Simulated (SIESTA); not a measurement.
**NbAs2 under changes of volume**

One of the cells (18.370 Å³/atom); the others are scaled copies at fixed shape and fractional positions:

```xyz
6
Lattice="4.7150 -1.7092 0.0000 4.7150 1.7092 0.0000 -3.8563 0.0000 6.8382" Properties=species:S:1:pos:R:3 pbc="T T T"
Nb    4.8472    0.0000    5.4945
Nb    0.7265    0.0000    1.3437
As   -0.7159    0.0000    3.6106
As    6.2897    0.0000    3.2277
As    2.1641    0.0000    6.0970
As    3.4096    0.0000    0.7413
```

```yaml
Program: SIESTA 5.4.2
Functional: PBEsol
Potentials_or_basis: PseudoDojo 0.4 standard (PBEsol files)
Basis: DZP (energy shift 0.003 Ry; two zetas on semicore shells)
Grid_cutoff: 800 Ry
Energy_shift: 0.003 Ry
k_mesh: 9 × 9 × 4
Occupations: fermi-dirac, width 0.05 eV
Spin: no spin polarisation
```

| volume (Å³/atom) | energy over the lowest point (meV/atom) | pressure (GPa) | largest force (eV/Å) |
| --- | --- | --- | --- |
| 16.929 | 31.17 | 10.6 | 0.600 |
| 17.290 | 11.80 | 6.7 | 0.462 |
| 17.650 | 0.65 | 3.2 | 0.328 |
| 18.370 | 0.00 | -2.7 | 0.145 |
| 18.730 | ? | ? | ? |
| 19.091 | 23.06 | -7.4 | 0.266 |

Problem. What does the run at 18.730 Å³/atom give?

Solution. Energy over the lowest point 8.82 meV/atom; pressure -5.1 GPa; largest force 0.202 eV/Å.

Worked out: A Birch-Murnaghan fit of order 3 (a polynomial in V^(-2/3)) to the other rows has its minimum at 18.02 Å³/atom with B0 = V·E''(V) = 147 GPa and B' = 4.6 at fixed shape and positions, which overstates the stiffness. It gives 8.86 meV/atom at 18.730 Å³/atom, against the run's 8.82, and -dE/dV = -5.2 GPa, against -5.1.

Energies are extrapolated to zero smearing.

Caveats: the basis of atomic orbitals isn't converged, which shifts pressures, moduli and gaps.

Timing: 6 timed runs behind this (PBEsol single point; inputs of 6 atoms) took 3.3 to 4.5 min of wall time each (median 3.8 min), on one thread of Intel Xeon 6975P-C (Granite Rapids). Launch command of the longest: `siesta NbAs2.fdf > NbAs2.out 2>&1`. The hosts were shared, so the times are rough.
